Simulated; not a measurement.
## Sn2Ir under changes of volume

One of the cells (21.217 Å³/atom); the others are scaled copies at fixed shape and fractional positions:

```
Ir Sn
1.0
     0.00000    3.16900    3.16900
     3.16900    0.00000    3.16900
     3.16900    3.16900    0.00000
Ir Sn
1 2
Direct
  0.00000 0.00000 0.00000
  0.75000 0.75000 0.75000
  0.25000 0.25000 0.25000
```

| Property | Result |
| --- | --- |
| Program | unnamed code |
| Functional | r2SCAN |
| Potentials or basis | built-in PAW |
| Cutoff | 500 eV (not typed: the program's choice for these potentials) |
| k mesh | 7 × 7 × 7 |
| Occupations | fermi-dirac, width 0.05 eV |
| Spin | no spin polarisation |

```tsv
volume (Å³/atom)	energy over the lowest point (meV/atom)	pressure (GPa)
19.944	51.23	11.8
20.368	25.02	8.0
20.792	8.44	4.6
21.217	0.41	1.6
21.641	0.00	-1.1
22.065	6.33	-3.5
22.490	?	?
```

Task: What does the run at 22.490 Å³/atom give?

Result: Energy over the lowest point 18.52 meV/atom; pressure -5.5 GPa.

Worked out: A Birch-Murnaghan fit of order 3 (a polynomial in V^(-2/3)) to the other rows has its minimum at 21.45 Å³/atom with B0 = V·E''(V) = 136 GPa and B' = 5.0. It gives 18.68 meV/atom at 22.490 Å³/atom, against the run's 18.52, and -dE/dV = -5.7 GPa, against -5.5.

Energies are extrapolated to zero smearing.

Caveats: the PAW data sets come from PBE, with cores solved anew for the run's functional, which leaves a small shift of forces and pressure.

Cost: 7 timed runs behind this (r2SCAN single point; inputs of 3 atoms) needed 3.6 to 4.5 s of wall time each (median 3.9 s), on 2 threads of Arm Neoverse V1. Launch command: `dft run input.yaml --threads 2 --pin off --max-ram 5632MiB --backend cpu --events-out ev --progress --plain --runs-dir out`. The hosts were shared, and the program was a development build.
